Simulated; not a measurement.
A sound run on MnSe (Fm-3m), U = 4.5 eV on Mn d (DFT, PBE+U, PAW with the program's default frozen-core files, scalar-relativistic):

```yaml
crystal:
  lattice:
    - [0.0, 2.72, 2.72]
    - [2.72, 0.0, 2.72]
    - [2.72, 2.72, 0.0]
  atoms:
    - { symbol: Mn, position: [0.0, 0.0, 0.0], spin: 4.0 }
    - { symbol: Se, position: [0.5, 0.5, 0.5] }
magnetization:
  spin_polarized: true
kpoints:
  mp_grid: { grid: [11, 11, 11] }
scf:
  occupations: { method: fermi_dirac, width: 0.03 }
hamiltonian:
  xc: pbe
  pseudopotentials: { kind: paw }
  hubbard: { sites: [{ species: Mn, l: d, u_eff: 4.5 }] }
output:
  forces: true
  stress: true
  eigenvalues: true
  hubbard: { sites: [{ species: Mn, l: d }] }
  populations: true
  write_density: true
  write_potential: true
  elf: true
  volumetric_format: npy
```

It converged in 12 iterations. Site moments (μB): Mn1 4.58, Se2 0.07. Cell moment 5.00 μB. Pressure 5.46 GPa.

A copy of this input with one fault was run (output keys and an iteration cap apart), and the program printed:

```
Error: YAML parse error: error: line 7 column 17: `mn` is not an element symbol (H … Og, case-exact)
 --> <input>:7:17
  |
5 |     - [2.72, 2.72, 0.0]
6 |   atoms:
7 |     - { symbol: mn, position: [0.0, 0.0, 0.0], spin: 4.0 }
  |                 ^ `mn` is not an element symbol (H … Og, case-exact)
8 |     - { symbol: Se, position: [0.5, 0.5, 0.5] }
9 | magnetization:
  |
```

Q: What kind of fault is it?

A: It is an unknown element:
```diff
-    - { symbol: Mn, position: [0.0, 0.0, 0.0], spin: 4.0 }
+    - { symbol: mn, position: [0.0, 0.0, 0.0], spin: 4.0 }
+  max_iter: 100
```
